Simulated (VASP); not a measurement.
# SiRu (Pm-3m) in VASP: further runs

Runs on SiRu. Level: PBE. Tasks: single point.

All numbers are computed with VASP 6.6.1; they aren't measurements. Logs are shortened: lines on timing, memory, paths and dates and some standing lists are left out, and cuts for length are marked.

## Step 1: The crystal as given

The structure is cubic, space group Pm-3m (No. 221). Conventional cell: a = 2.916 Å, b = 2.916 Å, c = 2.916 Å, α = 90.00°, β = 90.00°, γ = 90.00°. Ru (site symmetry m-3m) is surrounded by 8 Si at 2.53 Å. Si (site symmetry m-3m) is surrounded by 8 Ru at 2.53 Å.

The cell comes from a database or a generator and needn't be the stable form of this composition.

## Step 2: Single point, PBE

INCAR reads:

```
PREC     = Accurate       # precision mode
ENCUT    = 400            # plane-wave cutoff, eV
EDIFF    = 1E-7           # SCF threshold, eV
ISMEAR   = 1              # smearing method
SIGMA    = 0.4            # smearing width, eV
LREAL    = False          # projectors in reciprocal space
LASPH    = True           # aspherical terms in the spheres
NELM     = 100            # most SCF steps
ALGO     = Normal         # electronic algorithm
ISIF     = 2              # what is computed and relaxed
LWAVE    = False          # write WAVECAR
LCHARG   = False          # write CHGCAR
GGA      = PE             # functional
NBANDS   = 16             # bands
ADDGRID  = False
```

KPOINTS reads:

```
regular mesh
0
Gamma
  12 12 12
```

POSCAR reads:

```
SiRu
1.0
    2.9161240700      0.0000000000      0.0000000000
    0.0000000000      2.9161240700      0.0000000000
    0.0000000000      0.0000000000      2.9161240700
Ru Si
1 1
Direct
    0.0000000000      0.0000000000      0.0000000000
    0.5000000000      0.5000000000      0.5000000000
```

Potentials or basis: VASP PAW PBE potentials, release 64 (Ru_pv, Si).

On the command line:

```
> cat potpaw_PBE.64/Ru_pv/POTCAR potpaw_PBE.64/Si/POTCAR > POTCAR
> mpirun -np 1 vasp_std > vasp.out
```

OUTCAR:

```text
PREC = Accurate
   ENCUT = 400
   EDIFF = 1E-7
   ISMEAR = 1
   LREAL = False
   LASPH = True
   NELM = 100
   ISIF = 2
   GGA = PE

 Found     84 irreducible k-points:

 Following reciprocal coordinates:
            Coordinates               Weight
  0.000000  0.000000  0.000000      1.000000
  0.083333  0.000000  0.000000      6.000000
  0.166667  0.000000  0.000000      6.000000
  0.250000  0.000000  0.000000      6.000000
  0.333333  0.000000  0.000000      6.000000
  0.416667  0.000000  0.000000      6.000000
   k-points           NKPTS =     84   k-points in BZ     NKDIM =     84   number of bands    NBANDS=     16
   number of dos      NEDOS =    301   number of ions     NIONS =      2
   total plane-waves  NPLWV =   8000
   dimension x,y,z NGX =    20 NGY =   20 NGZ =   20
   dimension x,y,z NGXF=    40 NGYF=   40 NGZF=   40
   ions per type =               1   1
   NGX,Y,Z   is equivalent  to a cutoff of  11.40, 11.40, 11.40 a.u.
   NGXF,Y,Z  is equivalent  to a cutoff of  22.80, 22.80, 22.80 a.u.
 SYSTEM =  unknown system
   PREC   = accura    normal or accurate (medium, high low for compatibility)
   ISTART =      0    job   : 0-new  1-cont  2-samecut
   ICHARG =      2    charge: 1-file 2-atom 10-const
   ISPIN  =      1    spin polarized calculation?
   LNONCOLLINEAR =      F non collinear calculations
   LSORBIT =      F    spin-orbit coupling
   LASPH  =      T    aspherical Exc in radial PAW
   ENCUT  =  400.0 eV  29.40 Ry    5.42 a.u.   4.76  4.76  4.76*2*pi/ulx,y,z
   NELM   =    100;   NELMIN=  2; NELMDL= -5     # of ELM steps
   EDIFF  = 0.1E-06   stopping-criterion for ELM
   LREAL  =      F    real-space projection
   EDIFFG = 0.1E-05   stopping-criterion for IOM
   NSW    =      0    number of steps for IOM
   IBRION =     -1    ionic relax: 0-MD 1-quasi-New 2-CG
   NFREE  =      0    steps in history (QN), initial steepest desc. (CG)
   ISIF   =      2    stress and relaxation
   ISYM   =      2    0-nonsym 1-usesym 2-fastsym
   POTIM  = 0.5000    time-step for ionic-motion
   TEBEG  =    0.0;   TEEND  =   0.0 temperature during run
   PSTRESS=    0.0 pullay stress
   NELECT =      18.0000    total number of electrons
   NUPDOWN=      -1.0000    fix difference up-down
   EMIN   =  10.00;   EMAX   =-10.00  energy-range for DOS
   EFERMI =   0.00;   METHOD = LEGACY
   ISMEAR =     1;   SIGMA  =   0.40  broadening in eV -4-tet -1-fermi 0-gaus
   EFERMI_NEDOS =   21; number of points for ismear=-14 and -15
   IALGO  =     38    algorithm
   IMIX   =      4    mixing-type and parameters
     AMIX     =   0.40;   BMIX     =  1.00
     AMIX_MAG =   1.60;   BMIX_MAG =  1.00
  volume/ion in A,a.u.               =      12.40        83.67
  Fermi-wavevector in a.u.,A,eV,Ry     =   1.471272  2.780301 29.451737  2.164642
  Thomas-Fermi vector in A             =   2.586428
   LORBIT       =      0    0 simple, 1 ext, 2 COOP (PROOUT), +10 PAW based schemes
   GGA     = PE    functional components
   LHFCALC =     F    Hartree Fock is set to
   AEXX    =    0.0000 exact exchange contribution
   IVDW    =     0    specifies the selected vdW correction
   LEPSILON=     F    determine dielectric tensor
   LRPA    =     F    only Hartree local field effects (RPA)
 non-spin polarized calculation
 Methfessel and Paxton  Order N= 1 SIGMA  =   0.40
  energy-cutoff  :      400.00
  volume of cell :       24.80
 maximum number of plane-waves:       468
 NGX is ok and might be reduce to    20
   NGX =  9   NGY =  9   NGZ =  9

 number of electron      18.0000012 magnetization

 Free energy of the ion-electron system (eV)
  ---------------------------------------------------
  ext. energy  EPLUGINS =         0.00000000
  ---------------------------------------------------
  free energy    TOTEN  =       -15.89463443 eV

  energy without entropy =      -15.89700093  energy(sigma->0) =      -15.89542326

 E-fermi :  13.5038     XC(G=0): -13.2478

 val. band max:       13.4740929624   @ k =   0.5000   0.4167   0.2500
 cond. band min:      13.5815456569   @ k =   0.5000   0.4167   0.2500
 fundamental gap:      0.1074526945
 Fermi energy:        13.5037833330

 k-point     1 :       0.0000    0.0000    0.0000
  band No.  band energies     occupation
      1     -29.4148      2.00000
      2     -29.4148      2.00000
      3     -29.4148      2.00000
      4       0.2319      2.00000
      5       8.3112      2.00000
      6       8.3112      2.00000
      7      12.5457      2.00365
      8      12.5457      2.00365
      9      12.5457      2.00365
     10      16.0868     -0.00000
     11      16.0868     -0.00000
     12      16.0868     -0.00000
     13      22.8663      0.00000
     14      22.8663      0.00000
     15      24.4584      0.00000
     16      25.0174      0.00000

 k-point     2 :       0.0833    0.0000    0.0000
  band No.  band energies     occupation
      1     -29.4339      2.00000
      2     -29.4131      2.00000
      3     -29.4131      2.00000
      4       0.3680      2.00000
      5       8.3219      2.00000
      6       8.3673      2.00000
      7      12.2604      2.00010
      8      12.2605      2.00010
      9      12.5673      2.00457
     10      15.6027     -0.00000
     11      16.4697     -0.00000
     12      16.4697     -0.00000
     13      22.5273      0.00000
     14      23.2357      0.00000
     15      24.4622      0.00000
     16      25.4859      0.00000

 k-point     3 :       0.1667    0.0000    0.0000
  band No.  band energies     occupation
      1     -29.4856      2.00000
      2     -29.4081      2.00000
      3     -29.4081      2.00000
      4       0.7686      2.00000
      5       8.2576      2.00000
      6       8.5264      2.00000
      7      11.6563      2.00000
      8      11.6563      2.00000
      9      12.6270      2.00819
     10      14.6937     -0.00021
     11      17.3727     -0.00000
     12      17.3727     -0.00000
     13      21.6860      0.00000
     14      23.7009      0.00000
     15      24.4659      0.00000
     16      27.0448      0.00000

 k-point     4 :       0.2500    0.0000    0.0000
  band No.  band energies     occupation
      1     -29.5559      2.00000
      2     -29.4018      2.00000
      3     -29.4018      2.00000
      4       1.4117      2.00000
      5       7.8719      2.00000
      6       8.7598      2.00000
      7      11.0351      2.00000
      8      11.0351      2.00000
      9      12.7103      2.01685
     10      14.1136     -0.05308
     11      18.5113     -0.00000
     12      18.5113     -0.00000
     13      20.6696     -0.00000
     14      23.9538      0.00000
     15      24.4675      0.00000
     16      27.6134      0.00000

 k-point     5 :       0.3333    0.0000    0.0000
  band No.  band energies     occupation
      1     -29.6256      2.00000
      2     -29.3954      2.00000
      3     -29.3954      2.00000
      4       2.2620      2.00000
      5       7.0313      2.00000
      6       9.0156      2.00000
      7      10.5345      2.00000
      8      10.5345      2.00000
      9      12.7958      2.03122
     10      14.1270     -0.05002
     11      19.7449     -0.00000
     12      19.7737     -0.00000
     13      19.7737     -0.00000
     14      24.0685      0.00000
     15      24.4676      0.00000
     16      25.8489      0.00000

 k-point     6 :       0.4167    0.0000    0.0000
  band No.  band energies     occupation
      1     -29.6766      2.00000
      2     -29.3908      2.00000
      3     -29.3908      2.00000
      4       3.2551      2.00000
      5       5.9263      2.00000
      6       9.2204      2.00000
      7      10.2156      2.00000
      8      10.2156      2.00000
      9      12.8598      2.04521
     10      14.4523     -0.00404
     11      19.1025     -0.00000
     12      21.1247     -0.00000
     13      21.1247     -0.00000
     14      24.0566      0.00000
     15      24.1912      0.00000
     16      24.1912      0.00000

 [... further k-points ...]
[... 5 lines left out ...]
  --------------------------------------------------------------------------------------
  -------------------------------------------------------------------------------------
  Total        0.7629439      0.7629439      0.7629439     -0.0000000      0.0000000      0.0000000
  in kB       49.2929932     49.2929932     49.2929932     -0.0000000      0.0000000      0.0000000
  external PRESSURE =      49.2929932 kB  Pullay stress =       0.0000000 kB

 VOLUME and BASIS-vectors are now :
 -----------------------------------------------------------------------------
  energy-cutoff  :      400.00
  volume of cell :       24.80
      direct lattice vectors                 reciprocal lattice vectors
     2.916124070  0.000000000  0.000000000     0.342920938  0.000000000  0.000000000
     0.000000000  2.916124070  0.000000000     0.000000000  0.342920938  0.000000000
     0.000000000  0.000000000  2.916124070     0.000000000  0.000000000  0.342920938

 POSITION                                       TOTAL-FORCE (eV/Angst)
 -----------------------------------------------------------------------------------
      0.00000      0.00000      0.00000         0.000000      0.000000      0.000000
      1.45806      1.45806      1.45806         0.000000      0.000000      0.000000
 -----------------------------------------------------------------------------------
    total drift:                                0.000000      0.000000      0.000000

  FREE ENERGIE OF THE ION-ELECTRON SYSTEM (eV)
  ---------------------------------------------------
  free  energy   TOTEN  =       -15.8946344287 eV

  energy  without entropy=      -15.8970009338  energy(sigma->0) =      -15.89542326
```

It took 11 s on 1 thread of Intel Xeon 6975P-C (Granite Rapids), shared host; peak memory 0.14 GiB.

These settings aren't checked as converged: the numbers below hold their error.

Results:

```yaml
Free_energy: -15.8946 eV
Pressure: 4.9 GPa
Band_gap_on_the_k_mesh: none (metal or under the smearing width)
```

## Step 3: Single point, PBE

Changes to INCAR since step 2:

```diff
@@ -4,3 +4,3 @@
 ISMEAR   = 1              # smearing method
-SIGMA    = 0.4            # smearing width, eV
+SIGMA    = 0.2            # smearing width, eV
 LREAL    = False          # projectors in reciprocal space
```

KPOINTS is that of step 2.

POSCAR is that of step 2.

Potentials or basis: VASP PAW PBE potentials, release 64 (Ru_pv, Si).

On the command line:

```
> cat potpaw_PBE.64/Ru_pv/POTCAR potpaw_PBE.64/Si/POTCAR > POTCAR
> mpirun -np 1 vasp_std > vasp.out
```

It took 8.6 s on 1 thread of Intel Xeon 6975P-C (Granite Rapids), shared host; peak memory 0.14 GiB.

The run converged, but some of its settings lie outside the range that counts as converged, so its numbers aren't taken as properties of the crystal.

What came out:

* Free energy: -15.8940 eV
* Pressure: 5.0 GPa
* Band gap on the k mesh: none (metal or under the smearing width)

## Step 4: Single point, PBE

Changes to INCAR since step 3:

```diff
@@ -4,3 +4,3 @@
 ISMEAR   = 1              # smearing method
-SIGMA    = 0.2            # smearing width, eV
+SIGMA    = 0.1            # smearing width, eV
 LREAL    = False          # projectors in reciprocal space
```

KPOINTS is that of step 3.

POSCAR is that of step 3.

On the command line:

```
> cat potpaw_PBE.64/Ru_pv/POTCAR potpaw_PBE.64/Si/POTCAR > POTCAR
> mpirun -np 1 vasp_std > vasp.out
```

Wall time 8.9 s (1 thread of Intel Xeon 6975P-C (Granite Rapids), shared host); peak memory 0.14 GiB.

The run converged, but some of its settings lie outside the range that counts as converged, so its numbers aren't taken as properties of the crystal.

What came out:

```yaml
Free_energy: -15.8937 eV
Pressure: 5.0 GPa
Band_gap_on_the_k_mesh: none (metal or under the smearing width)
```

## Step 5: Single point, PBE

Changes to INCAR since step 4:

```diff
@@ -4,3 +4,3 @@
 ISMEAR   = 1              # smearing method
-SIGMA    = 0.1            # smearing width, eV
+SIGMA    = 0.05           # smearing width, eV
 LREAL    = False          # projectors in reciprocal space
```

KPOINTS is that of step 4.

POSCAR is that of step 4.

On the command line:

```
> cat potpaw_PBE.64/Ru_pv/POTCAR potpaw_PBE.64/Si/POTCAR > POTCAR
> mpirun -np 1 vasp_std > vasp.out
```

It took 10 s on 1 thread of Intel Xeon 6975P-C (Granite Rapids), shared host; peak memory 0.14 GiB.

The run converged, but some of its settings lie outside the range that counts as converged, so its numbers aren't taken as properties of the crystal.

Results:

```yaml
Free_energy: -15.8936 eV
Pressure: 5.0 GPa
Band_gap_on_the_k_mesh: none (metal or under the smearing width)
```

## Step 6: The reference run

An earlier run on the cell as given: functional PBE; potentials or basis VASP PAW PBE potentials, release 64 (Ru_pv, Si); cutoff 520 eV; k mesh 9 × 9 × 9; occupations fermi-dirac, width 0.05 eV; no spin polarisation.

- Pressure: 5.7 GPa
- Band gap on the k mesh: none (metal or under the smearing width)
